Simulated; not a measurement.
# A series in volume ratio on LaMg

All results are calculated. Plane-wave density functional theory, PAW datasets, Gaussian smearing 0.05 eV: equation of state, the given zero-pressure cell scaled in volume with shape and atoms relaxed.

The cell before it is scaled or strained:
```
CELL_PARAMETERS angstrom
5.54580 0.00000 0.00000
0.00000 3.93500 0.00000
0.00000 0.00000 5.54670
ATOMIC_POSITIONS crystal
La 0.75000 0.00000 0.75020
La 0.25000 0.00000 0.24980
Mg 0.25000 0.50000 0.74960
Mg 0.75000 0.50000 0.25040
```

Settings of every row: functional PBE; exact exchange fraction 0; fraction rule fixed; exchange screening 0 Å⁻¹; dispersion D4; spin treatment none; moment partition spheres; spin axis none; wave cutoff 420 eV; k mesh 6x8x6.

Atom hubbard u: 0 on all atoms.

Limits: no spin-orbit coupling, which matters for these elements; the cell comes from a prototype or a list of computed structures and needn't be the stable phase.

| row | volume ratio | V (Å³/atom) | energy above given cell (meV per atom) | pressure (GPa) |
| --- | --- | --- | --- | --- |
| 1 | 0.96 | 29.05 | 5.71 | 1.57 |
| 2 | 0.98 | 29.655 | ? | ? |
| 3 | 1 | 30.261 | 0 | -0.01 |
| 4 | 1.02 | 30.866 | 1.36 | -0.7 |
| 5 | 1.04 | 31.471 | 5.2 | -1.33 |

Question: what energy above given cell and pressure should row 2 give?

Worked fit of energy above given cell. Take u = (V_r/V)^(2/3) − 1 with V_r = 30.563 Å³ an atom, which is twice the finite (Eulerian) strain; such expansions in the strain, on which the Birch-Murnaghan equation of state is built, carry the rest volume and the bulk modulus. The shown rows have u = 0.03443, 0.00664, -0.00656, -0.01933. Least squares give energy above given cell = 0.356 − 104.48 × u + 7551.7 × u² meV per atom; a straight line predicts inner rows, each left out in turn, worse (root mean square 3.3 against 0.013 meV per atom). The rows lie off it by 0.00, 0.00, -0.01, 0.00. Its lowest point lies at u = 0.0069, or V = 30.25 Å³ an atom, and the curvature there gives the bulk modulus with shape and atoms relaxed, B = (4/9)(1 + u)² E″(u)/V = 36 GPa. The withheld row has u = 0.02031, so the fit gives 0.356 − 104.48 × (0.02031) + 7551.7 × (0.02031)² = 1.35 meV per atom.

The calculation gave 1.37 meV per atom. The fit lies 0.02 meV per atom (1.5 % of the value, 0.35 % of the column's range) below it; its largest miss of a shown row is 0.01 meV per atom.

Worked fit of pressure. Take u = (V_r/V)^(2/3) − 1 with V_r = 30.563 Å³ an atom, which is twice the finite (Eulerian) strain; such expansions in the strain, on which the Birch-Murnaghan equation of state is built, carry the rest volume and the bulk modulus. The shown rows have u = 0.03443, 0.00664, -0.00656, -0.01933. Least squares give pressure = −0.362 + 52.25 × u + 112.2 × u² GPa; a straight line predicts inner rows, each left out in turn, worse (root mean square 0.05 against 0.00021 GPa). All shown rows lie on it to the printed digit. The pressure vanishes at u = 0.0068, or V = 30.25 Å³ an atom, and there the bulk modulus with shape and atoms relaxed is B = −V dP/dV = (2/3)(1 + u) dP/du = 36.1 GPa. The withheld row has u = 0.02031, so the fit gives −0.362 + 52.25 × (0.02031) + 112.2 × (0.02031)² = 0.75 GPa.

The calculation gave 0.74 GPa. The fit lies 0.01 GPa (1.4 % of the value, 0.34 % of the column's range) above it, one unit of the last digit.

Timing: 5 of the runs behind this (inputs of 4 atoms) needed 6.7 to 8.4 s of wall time each (median 8.2 s), on 4 threads of Intel Xeon Platinum 8488C (Sapphire Rapids). Launch command: `dft run input.yaml --threads 4 --pin off --max-ram 6144MiB --backend cpu --events-out ev --progress --plain --runs-dir out`. The hosts were shared with other jobs. The program was a development build.
